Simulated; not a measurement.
**TiCo2: a faulty run and its cure**

Someone meant to compute TiCo2 with PBEsol, plane waves and PAW and wrote this input.

```yaml
crystal:
  lattice:
    - [0.0, 3.352, 3.352]
    - [3.352, 0.0, 3.352]
    - [3.352, 3.352, 0.0]
  atoms:
    - { symbol: Ti, position: [0.5, 0.5, 0.5], spin: -0.31 }
    - { symbol: Ti, position: [0.75, 0.75, 0.75], spin: -0.31 }
    - { symbol: Co, position: [0.125, 0.125, 0.125], spin: 0.82 }
    - { symbol: Co, position: [0.625, 0.125, 0.125], spin: 0.82 }
    - { symbol: Co, position: [0.125, 0.125, 0.625], spin: 0.82 }
    - { symbol: Co, position: [0.125, 0.625, 0.125], spin: 0.82 }
basis:
  ecutwfc: 420
kpoints:
  mp_grid: { grid: [10, 10, 10] }
hamiltonian:
  xc: pbesol
  hubbard: { sites: [{ species: Fe, l: d, u_eff: 4.0 }] }
scf:
  occupations: { method: gaussian, width: 0.1 }
output:
  forces: true
  stress: true
  eigenvalues: true
  populations: true
magnetization:
  spin_polarized: true
```

Command:

```bash
dft run input.yaml --threads 1 --pin off --max-ram 2560MiB --backend cpu --events-out ev --progress --plain --runs-dir out
```

From the log:

```text
Error: inconsistent input (hamiltonian.hubbard.sites[].species, crystal.atoms): hamiltonian.hubbard: Fe is not a species of this cell
```

Problem. Name the fault and the cure.

Solution. The fault is a Hubbard U on a species that isn't in the cell. The entry names no atom of the cell. The cure is the entry removed.

Fix (which also takes the starting moments of the reference run):

```diff
 crystal:
   atoms:
-    - { symbol: Ti, position: [0.5, 0.5, 0.5], spin: -0.31 }
-    - { symbol: Ti, position: [0.75, 0.75, 0.75], spin: -0.31 }
-    - { symbol: Co, position: [0.125, 0.125, 0.125], spin: 0.82 }
-    - { symbol: Co, position: [0.625, 0.125, 0.125], spin: 0.82 }
-    - { symbol: Co, position: [0.125, 0.125, 0.625], spin: 0.82 }
-    - { symbol: Co, position: [0.125, 0.625, 0.125], spin: 0.82 }
+    - { symbol: Ti, position: [0.5, 0.5, 0.5], spin: -0.33 }
+    - { symbol: Ti, position: [0.75, 0.75, 0.75], spin: -0.33 }
+    - { symbol: Co, position: [0.125, 0.125, 0.125], spin: 0.85 }
+    - { symbol: Co, position: [0.625, 0.125, 0.125], spin: 0.85 }
+    - { symbol: Co, position: [0.125, 0.125, 0.625], spin: 0.85 }
+    - { symbol: Co, position: [0.125, 0.625, 0.125], spin: 0.85 }
 hamiltonian:
-  hubbard: { sites: [{ species: Fe, l: d, u_eff: 4.0 }] }
```

The mended run converges, with site moments (μB) Ti -0.28 (×2), Co +0.74 (×4), no gap.

The mended run took 23 s on 1 thread of Intel(R) Xeon(R) 6975P-C (Granite Rapids), on a shared host, peak memory 0.67 GiB.